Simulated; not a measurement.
# LuTe: what relativity and spin–orbit coupling change

```
Lu Te
1.0
     0.00000    2.98050    2.98050
     2.98050    0.00000    2.98050
     2.98050    2.98050    0.00000
Lu Te
1 1
Direct
  0.00000 0.00000 0.00000
  0.50000 0.50000 0.50000
```

Atoms are numbered in the order listed.

The cell is COD entry 1538178, as deposited and not checked against the literature; nothing was relaxed.

One fixed cell is solved with PBE by LAPW (all electrons) under different relativistic treatments. Pressure is positive in compression.

Numerical set-up: a Γ-centred 12×12×12 k mesh, Fermi–Dirac smearing of 0.03 eV, basis error target 1 meV/atom, no spin polarisation.

```
                                             setting  P (GPa)
                                 scalar-relativistic     3.02
                                    non-relativistic     6.92
                            with spin–orbit coupling     2.86
                   scalar-relativistic, point nuclei     3.02
scalar-relativistic, inner shells corrected to Dirac     3.04
```

Cost: 5 timed runs behind this (inputs of 2 atoms) needed 21 s to 4.5 min of wall time each (median 25 s), on one thread of Intel Xeon 6975P-C (Granite Rapids), where recorded. Some hosts were shared, so the times are rough. The program was a development build.
